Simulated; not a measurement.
# FeO2 (R-3m): further runs, part 2 of 2

The steps go on from the part before.

## (4) Single point, PBEsol, collinear spin, ferromagnetic start, 12.46 Å³/atom (volume scaled by 0.98)

Contents of input.yaml:

```yaml
crystal:
  lattice:
    - [1.4858143242, 0.8578353, 4.8881097381]
    - [-1.4858143242, 0.8578353, 4.8881097381]
    - [0.0, -1.7156706001, 4.8881097381]
  atoms:
    - { symbol: Fe, position: [0.5, 0.5, 0.5], spin: 3.0 }
    - { symbol: O, position: [0.232084, 0.232084, 0.232084] }
    - { symbol: O, position: [0.767916, 0.767916, 0.767916] }
hamiltonian:
  xc: pbesol
  pseudopotentials: { kind: paw }
magnetization:
  spin_polarized: true
kpoints:
  mp_grid: { grid: [10, 10, 10] }
scf:
  occupations: { method: fermi_dirac, width: 0.05 }
output:
  forces: true
  stress: true
  eigenvalues: true
```

Run with:

```sh
> dft run input.yaml --threads 2 --pin off --max-ram 5632MiB --backend cpu --events-out ev --progress --plain --runs-dir out
```

Wall time 12 s (2 threads of Intel Xeon at 2.70GHz, shared host); peak memory 0.45 GiB.

Results (log left out):

| Item | Value |
| --- | --- |
| Free energy | -5568.5672 eV |
| Pressure | -22.9 GPa |
| Largest force | 1.465 eV/Å |
| Band gap on the k mesh | none (metal or under the smearing width) |
| Net moment | 2.00 μB per cell |
| Absolute moment | 2.05 μB per cell |
| Site moments | Fe +1.74; O +0.04 μB |

Caveat: the pressure holds a Pulay correction of +0.7 GPa for the finite cutoff; a cell with one magnetic atom can't hold antiferromagnetic order, which such compounds often take; semilocal functionals often make such compounds metallic where correlation or magnetic order opens a gap, which also shifts bond lengths; the PAW data sets come from PBE, with cores solved anew for the run's functional, which leaves a small shift of forces and pressure; forces of over 1 eV/Å show positions far from the minimum, so gaps and moduli don't describe the material at rest.

## (5) Single point, PBEsol, collinear spin, ferromagnetic start, 12.71 Å³/atom

Edit input.yaml of step 4 so:

```diff
@@ -2,5 +2,5 @@
   lattice:
-    - [1.4858143242, 0.8578353, 4.8881097381]
-    - [-1.4858143242, 0.8578353, 4.8881097381]
-    - [0.0, -1.7156706001, 4.8881097381]
+    - [1.4958539147, 0.8636316603, 4.9211385085]
+    - [-1.4958539147, 0.8636316603, 4.9211385085]
+    - [0.0, -1.7272633207, 4.9211385085]
   atoms:
```

Run with:

```sh
> dft run input.yaml --threads 2 --pin off --max-ram 5632MiB --backend cpu --events-out ev --progress --plain --runs-dir out
```

It took 12 s on 2 threads of Intel Xeon at 2.70GHz, shared host; peak memory 0.45 GiB.

The run converged. Its results:

```yaml
Free_energy: -5568.4540 eV
Pressure: -24.6 GPa
Largest_force: 1.637 eV/Å
Band_gap_on_the_k_mesh: none (metal or under the smearing width)
Net_moment: 2.00 μB per cell
Absolute_moment: 2.06 μB per cell
Site_moments: Fe +1.77; O +0.03 μB
```

Caveat: the pressure holds a Pulay correction of +0.7 GPa for the finite cutoff; a cell with one magnetic atom can't hold antiferromagnetic order, which such compounds often take; semilocal functionals often make such compounds metallic where correlation or magnetic order opens a gap, which also shifts bond lengths; the PAW data sets come from PBE, with cores solved anew for the run's functional, which leaves a small shift of forces and pressure; forces of over 1 eV/Å show positions far from the minimum, so gaps and moduli don't describe the material at rest.

## (6) Single point, PBEsol, collinear spin, ferromagnetic start, 12.97 Å³/atom (volume scaled by 1.02)

Edit input.yaml of step 5 so:

```diff
@@ -2,5 +2,5 @@
   lattice:
-    - [1.4958539147, 0.8636316603, 4.9211385085]
-    - [-1.4958539147, 0.8636316603, 4.9211385085]
-    - [0.0, -1.7272633207, 4.9211385085]
+    - [1.5057605207, 0.869351242, 4.9537297795]
+    - [-1.5057605207, 0.869351242, 4.9537297795]
+    - [0.0, -1.738702484, 4.9537297795]
   atoms:
```

Potentials or basis: built-in PAW.

Run with:

```sh
> dft run input.yaml --threads 2 --pin off --max-ram 5632MiB --backend cpu --events-out ev --progress --plain --runs-dir out
```

It took 9.5 s on 2 threads of Intel Xeon at 2.70GHz, shared host; peak memory 0.46 GiB.

Results (log left out):

```yaml
Free_energy: -5568.3332 eV
Pressure: -26.1 GPa
Largest_force: 1.792 eV/Å
Band_gap_on_the_k_mesh: none (metal or under the smearing width)
Net_moment: 2.00 μB per cell
Absolute_moment: 2.08 μB per cell
Site_moments: Fe +1.79; O +0.02 μB
```

Caveat: the pressure holds a Pulay correction of +0.7 GPa for the finite cutoff; a cell with one magnetic atom can't hold antiferromagnetic order, which such compounds often take; semilocal functionals often make such compounds metallic where correlation or magnetic order opens a gap, which also shifts bond lengths; the PAW data sets come from PBE, with cores solved anew for the run's functional, which leaves a small shift of forces and pressure; forces of over 1 eV/Å show positions far from the minimum, so gaps and moduli don't describe the material at rest.

## (7) Single point, PBEsol, collinear spin, ferromagnetic start, 13.22 Å³/atom (volume scaled by 1.04)

Edit input.yaml of step 6 so:

```diff
@@ -2,5 +2,5 @@
   lattice:
-    - [1.5057605207, 0.869351242, 4.9537297795]
-    - [-1.5057605207, 0.869351242, 4.9537297795]
-    - [0.0, -1.738702484, 4.9537297795]
+    - [1.5155384604, 0.8749965381, 4.9858977574]
+    - [-1.5155384604, 0.8749965381, 4.9858977574]
+    - [0.0, -1.7499930762, 4.9858977574]
   atoms:
```

Run with:

```sh
> dft run input.yaml --threads 2 --pin off --max-ram 5632MiB --backend cpu --events-out ev --progress --plain --runs-dir out
```

It took 11 s on 2 threads of Intel Xeon at 2.70GHz, shared host; peak memory 0.46 GiB.

Results (log left out):

* Free energy: -5568.2057 eV
* Pressure: -27.4 GPa
* Largest force: 1.932 eV/Å
* Band gap on the k mesh: none (metal or under the smearing width)
* Net moment: 2.00 μB per cell
* Absolute moment: 2.10 μB per cell
* Site moments: Fe +1.81; O +0.01 μB

Caveat: the pressure holds a Pulay correction of +0.7 GPa for the finite cutoff; a cell with one magnetic atom can't hold antiferromagnetic order, which such compounds often take; semilocal functionals often make such compounds metallic where correlation or magnetic order opens a gap, which also shifts bond lengths; the PAW data sets come from PBE, with cores solved anew for the run's functional, which leaves a small shift of forces and pressure; forces of over 1 eV/Å show positions far from the minimum, so gaps and moduli don't describe the material at rest.

## (8) Single point, PBEsol, collinear spin, ferromagnetic start, 13.48 Å³/atom (volume scaled by 1.06)

Edit input.yaml of step 7 so:

```diff
@@ -2,5 +2,5 @@
   lattice:
-    - [1.5155384604, 0.8749965381, 4.9858977574]
-    - [-1.5155384604, 0.8749965381, 4.9858977574]
-    - [0.0, -1.7499930762, 4.9858977574]
+    - [1.5251918319, 0.8805699147, 5.0176559242]
+    - [-1.5251918319, 0.8805699147, 5.0176559242]
+    - [0.0, -1.7611398295, 5.0176559242]
   atoms:
```

Run with:

```sh
> dft run input.yaml --threads 2 --pin off --max-ram 5632MiB --backend cpu --events-out ev --progress --plain --runs-dir out
```

Wall time 10 s (2 threads of Intel Xeon at 2.70GHz, shared host); peak memory 0.46 GiB.

Results (log left out):

- Free energy: -5568.0725 eV
- Pressure: -28.5 GPa
- Largest force: 2.058 eV/Å
- Band gap on the k mesh: none (metal or under the smearing width)
- Net moment: 2.00 μB per cell
- Absolute moment: 2.13 μB per cell
- Site moments: Fe +1.84; O -0.00 μB

Caveat: the pressure holds a Pulay correction of +0.7 GPa for the finite cutoff; a cell with one magnetic atom can't hold antiferromagnetic order, which such compounds often take; semilocal functionals often make such compounds metallic where correlation or magnetic order opens a gap, which also shifts bond lengths; the PAW data sets come from PBE, with cores solved anew for the run's functional, which leaves a small shift of forces and pressure; forces of over 1 eV/Å show positions far from the minimum, so gaps and moduli don't describe the material at rest.

## (9) Equation of state, PBEsol, collinear spin, ferromagnetic start

Potentials or basis: built-in PAW.

No new run: the results of the series are fitted here.

What came out:

```
Equilibrium volume : outside the volumes run
```

Energy against volume, from the lowest point:
```
volume (Å³/atom)  energy (meV/atom)
          11.952               0.00
          12.206              31.21
          12.461              65.88
          12.715             103.61
          12.969             143.87
          13.224             186.40
          13.478             230.79
```

## (10) Phonons, PBE, collinear spin, ferromagnetic start

Contents of input.yaml:

```yaml
crystal:
  lattice:
    - [1.4958539147, 0.8636316603, 4.9211385085]
    - [-1.4958539147, 0.8636316603, 4.9211385085]
    - [0.0, -1.7272633207, 4.9211385085]
  atoms:
    - { symbol: Fe, position: [0.5, 0.5, 0.5], spin: 3.0 }
    - { symbol: O, position: [0.232084, 0.232084, 0.232084] }
    - { symbol: O, position: [0.767916, 0.767916, 0.767916] }
hamiltonian:
  xc: pbe
  pseudopotentials: { kind: paw }
magnetization:
  spin_polarized: true
kpoints:
  mp_grid: { grid: [10, 10, 10] }
scf:
  occupations: { method: fermi_dirac, width: 0.05 }
phonons:
  method: dfpt
```

Potentials or basis: built-in PAW.

Run with:

```sh
> dft run input.yaml --threads 2 --pin off --max-ram 5632MiB --backend cpu --events-out ev --progress --plain --runs-dir out
```

The log of the run:

```text
Warning: RAYON_NUM_THREADS=2 ignored (pool sized by the plan → 2); use --threads N
Engine: dft, x86_64-unknown-linux-gnu
Pseudopotentials: kind: paw
Pseudopotential: Fe, paw, valence charge 16, recommended cutoff 420 eV (normal), Fe.paw
Pseudopotential: O, paw, valence charge 6, recommended cutoff 420 eV (normal), O.paw
Functional definition: PBE
  parameter kappa = 0.804
  parameter beta = 0.06672455060314922
  exchange = pbe_x(kappa = kappa, mu = beta*pi^2/3)
  correlation = pbe_c(beta = beta)
Crystal: 3 atoms, lattice volume = 38.145 Å³
Basis set: ecut = 420 eV, 707 PW (Γ), exchange–correlation on 72×72×72 points (8 copies of the dense FFT grid, shifted against one another)
[... 57 lines left out ...]
  E_smearing   = -0.035756  (= −TS)
  E_closure    = -0.000000  (closes the sum)
  Σ components = -5613.450456   (vs F -5613.450456, Δ=0.00e0)
--- Band table (eV; the first three rows and the last of 564) ---
  k-point 0 ↑: bands = ["-83.3886", "-49.4898", "-49.4898", "-49.1205", "-13.3844", "-11.5229", "0.1487", "0.2479", "0.2479", "3.1874", "3.1874", "4.1087", "4.1087", "4.3589", "4.9320", "7.4420", "7.4420", "11.6457", "15.1771", "18.4434"]
  k-point 1 ↑: bands = ["-83.3881", "-49.4952", "-49.4911", "-49.1197", "-13.2855", "-11.5427", "0.2121", "0.2849", "0.3315", "2.8526", "2.9595", "3.9547", "4.2575", "4.4802", "4.9751", "7.1785", "7.3844", "12.0818", "15.5810", "18.4901"]
  k-point 2 ↑: bands = ["-83.3868", "-49.5091", "-49.4944", "-49.1176", "-13.0132", "-11.5989", "0.1663", "0.5557", "0.6304", "2.0389", "2.5926", "3.8183", "4.3695", "4.6188", "4.9234", "6.6413", "7.2856", "13.1809", "16.5330", "18.6271"]
  k-point 281 ↓: bands = ["-81.2291", "-47.3519", "-47.3519", "-47.0656", "-13.2419", "-11.5544", "0.8912", "0.8912", "1.2417", "3.6354", "4.1078", "4.1078", "5.3753", "5.3753", "6.7162", "8.3333", "8.3333", "13.8269", "13.9798", "18.4825"]
--- Phonons (Γ-DFPT): 4 representative perturbations + reference, on 282 of 1000 k-points (Σ response iterations 13) ---
  k mesh reduced under 2 symmetry operations, with k and −k counted as one. Each operation leaves every solved perturbation unchanged. A smaller set is not used because it would not reduce the number of displacements times k-points to solve
  ASR residual: 1.579e-3 → 0.000e0 eV/Å²; symmetrization residual: 1.105e-5 eV/Å²
  ASR residual per site (eV/Å²): 1.58e-3 6.16e-5 6.16e-5
  Γ frequencies (cm⁻¹): -90.84 -90.84 0.00 0.00 0.00 257.72 257.72 400.67 488.99
  non-analytic LO–TO correction: not included (Born effective charges unavailable; polar crystals: no LO–TO splitting at Γ)
```

second_order_force_constants.tsv:

```text
# format = dft-second-order-force-constants/2
# a1_ang = 1.4958539147112002e0 8.636316603102003e-1 4.921138508502925e0
[... 41 lines left out ...]
2	0	0	0	0	0	3.0867230392095024e-1	9.20337722757847e-31	-5.3936069576200575e-25	7.888609052210118e-31	3.0867230392095024e-1	3.133229064275175e-11	-1.8386405678542756e-25	3.133229064275764e-11	-8.943499602438951e0
2	1	0	0	0	1	-2.1081845195235696e0	-6.573840876841762e-32	-7.113458439957825e-26	6.573840876841762e-32	-2.1081845195235696e0	-6.290116761080073e-12	-4.266312233761568e-25	-6.290116761085956e-12	-2.5082246800275243e-1
2	2	0	0	0	2	1.7995122156026193e0	-8.545993139894294e-31	6.10495280161584e-25	-8.545993139894294e-31	1.7995122156026193e0	-2.5042173881671677e-11	6.104952801615844e-25	-2.5042173881671684e-11	9.194322070441704e0
```

Run time: 2.9 min. Hardware: 2 threads of Intel Xeon at 2.70GHz, shared host; peak memory 1.3 GiB.

What came out:

```
Free energy                   : -5613.4505 eV
Band gap on the k mesh        : none (metal or under the smearing width)
Net moment                    : 2.00 μB per cell
Absolute moment               : 2.05 μB per cell
Site moments                  : Fe +1.75; O +0.04 μB
Highest phonon frequency at Γ : 489 cm⁻¹
Most unstable mode            : 91i cm⁻¹
```

Phonon frequencies in cm⁻¹ (negative: imaginary):
| q point | frequencies |
| --- | --- |
| (0.000, 0.000, 0.000) | -91 -91 0 0 0 258 258 401 489 |

Caveat: some modes are imaginary; a cell with one magnetic atom can't hold antiferromagnetic order, which such compounds often take; semilocal functionals often make such compounds metallic where correlation or magnetic order opens a gap, which also shifts bond lengths. With open d or f shells a metallic result of PBE can be an artefact of self-interaction; +U or a hybrid may open a gap.
